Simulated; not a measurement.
All numbers below come from DFT PBE, scalar-relativistic, plane waves, PAW. All cells share a 420 eV cutoff and Γ-centred k meshes spaced at most 0.3 Å⁻¹ (0.19 for metals, 2π included).

All energies are static (0 K, no zero-point motion). The comparison covers the computed candidates alone. The k mesh leaves about 4 meV/atom of noise in metals. Spin–orbit coupling is left out. No run is spin-polarised.

Order these relaxed structures of TaBe3 by energy, lowest first, with the energy over the lowest of them.
A.

```cif
data_structure
_symmetry_space_group_name_H-M 'Pm-3n'
_symmetry_Int_Tables_number 223
_cell_length_a 4.5097
_cell_length_b 4.5097
_cell_length_c 4.5097
_cell_angle_alpha 90.000
_cell_angle_beta 90.000
_cell_angle_gamma 90.000
_cell_volume 91.72
loop_
_atom_site_label
_atom_site_type_symbol
_atom_site_symmetry_multiplicity
_atom_site_Wyckoff_symbol
_atom_site_fract_x
_atom_site_fract_y
_atom_site_fract_z
_atom_site_occupancy
Ta1 Ta 2 a 0.00000 0.00000 0.00000 1
Be1 Be 6 c 0.00000 0.50000 0.25000 1
```

B.

```cif
data_structure
_symmetry_space_group_name_H-M 'R-3c:H'
_symmetry_Int_Tables_number 167
_cell_length_a 5.7405
_cell_length_b 5.7405
_cell_length_c 9.3454
_cell_angle_alpha 90.000
_cell_angle_beta 90.000
_cell_angle_gamma 120.000
_cell_volume 266.70
loop_
_atom_site_label
_atom_site_type_symbol
_atom_site_symmetry_multiplicity
_atom_site_Wyckoff_symbol
_atom_site_fract_x
_atom_site_fract_y
_atom_site_fract_z
_atom_site_occupancy
Ta1 Ta 6 b 0.33333 0.66667 0.16667 1
Be1 Be 18 e 0.54081 0.66667 0.41667 1
```

C.

```cif
data_structure
_symmetry_space_group_name_H-M 'R-3m:H'
_symmetry_Int_Tables_number 166
_cell_length_a 4.5547
_cell_length_b 4.5547
_cell_length_c 20.9234
_cell_angle_alpha 90.000
_cell_angle_beta 90.000
_cell_angle_gamma 120.000
_cell_volume 375.90
loop_
_atom_site_label
_atom_site_type_symbol
_atom_site_symmetry_multiplicity
_atom_site_Wyckoff_symbol
_atom_site_fract_x
_atom_site_fract_y
_atom_site_fract_z
_atom_site_occupancy
Ta1 Ta 6 c 0.00000 0.00000 0.85977 1
Ta2 Ta 3 a 0.00000 0.00000 0.00000 1
Be1 Be 18 h 0.00625 0.50312 0.91896 1
Be2 Be 6 c 0.66667 0.33333 0.99879 1
Be3 Be 3 b 0.66667 0.33333 0.83333 1
```

D.

```cif
data_structure
_symmetry_space_group_name_H-M 'Pm-3m'
_symmetry_Int_Tables_number 221
_cell_length_a 3.5337
_cell_length_b 3.5337
_cell_length_c 3.5337
_cell_angle_alpha 90.000
_cell_angle_beta 90.000
_cell_angle_gamma 90.000
_cell_volume 44.13
loop_
_atom_site_label
_atom_site_type_symbol
_atom_site_symmetry_multiplicity
_atom_site_Wyckoff_symbol
_atom_site_fract_x
_atom_site_fract_y
_atom_site_fract_z
_atom_site_occupancy
Ta1 Ta 1 a 0.00000 0.00000 0.00000 1
Be1 Be 3 c 0.00000 0.50000 0.50000 1
```

C (0 meV/atom), D (156 meV/atom), B (507 meV/atom), A (751 meV/atom).

Cost: 6 of the runs behind this (PBE cell relaxation; inputs of 2 to 30 atoms) needed 17 s to 6.6 min of wall time each (median 63 s), on 1 to 4 threads of Arm Neoverse V2 (where recorded). Some hosts were shared, and the program was a development build.
